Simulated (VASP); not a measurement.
SrMg2:

```xyz
6
Lattice="4.0521 0.0000 0.0000 -2.0261 3.5092 0.0000 0.0000 0.0000 14.9577" Properties=species:S:1:pos:R:3 pbc="T T T"
Sr    2.0261    1.1697   12.2341
Sr    2.0261    1.1697    2.7235
Mg    0.0000    0.0000    9.4673
Mg    0.0000    0.0000    0.0000
Mg    0.0000    0.0000    5.4904
Mg    2.0261    1.1697    7.4788
```

The cell comes from a database or a generator and needn't be the stable form of this composition.

```yaml
Program: VASP 6.6.1
Task: single point
Functional: PBE
Potentials_or_basis: VASP PAW PBE potentials, release 64 (Sr_sv, Mg)
Cutoff: 520 eV
k_mesh: 8 × 8 × 2
Occupations: fermi-dirac, width 0.05 eV
Spin: no spin polarisation
```

On this cell: pressure 0.0 GPa; largest force 0.127 eV/Å; band gap on the k mesh none (metal or under the smearing width).

The same run follows on a disturbed copy (atoms moved at random, drawn with an rms of 0.05 Å):

```
CELL_PARAMETERS angstrom
4.05211 0.00000 0.00000
-2.02606 3.50923 0.00000
0.00000 0.00000 14.95765
ATOMIC_POSITIONS crystal
Sr 0.66396 0.32392 0.81779
Sr 0.66348 0.32886 0.18106
Mg 0.01661 0.01520 0.63202
Mg 0.99943 0.99091 0.00035
Mg 0.00111 0.00030 0.36850
Mg 0.68164 0.33031 0.50038
```

**Question.** What changes?

**Answer.** The energy (extrapolated to zero smearing) moves by +2.3 meV/atom; pressure 0.0 GPa; largest force 0.190 eV/Å; band gap on the k mesh none (metal or under the smearing width).

Forces on the atoms (eV/Å):
```
Sr   0.020  0.033 -0.132
Sr   0.014  0.000  0.190
Mg   0.014 -0.088  0.155
Mg  -0.014  0.007 -0.032
Mg   0.054 -0.016 -0.177
Mg  -0.088  0.065 -0.004
```

Stress tensor (GPa, compression positive):
```
-0.31 -0.05 -0.01
-0.05 -0.59 -0.03
-0.01 -0.03  0.89
```

Time and hardware: of two timed runs behind this (PBE single point; inputs of 6 atoms), the shorter needed 87 s of wall time and the longer 4.6 min, on one MPI rank of Intel Xeon Platinum 8488C (Sapphire Rapids). Launch command: `mpirun -np 1 vasp_std > vasp.out`. The hosts were shared with other jobs, which can slow a run.
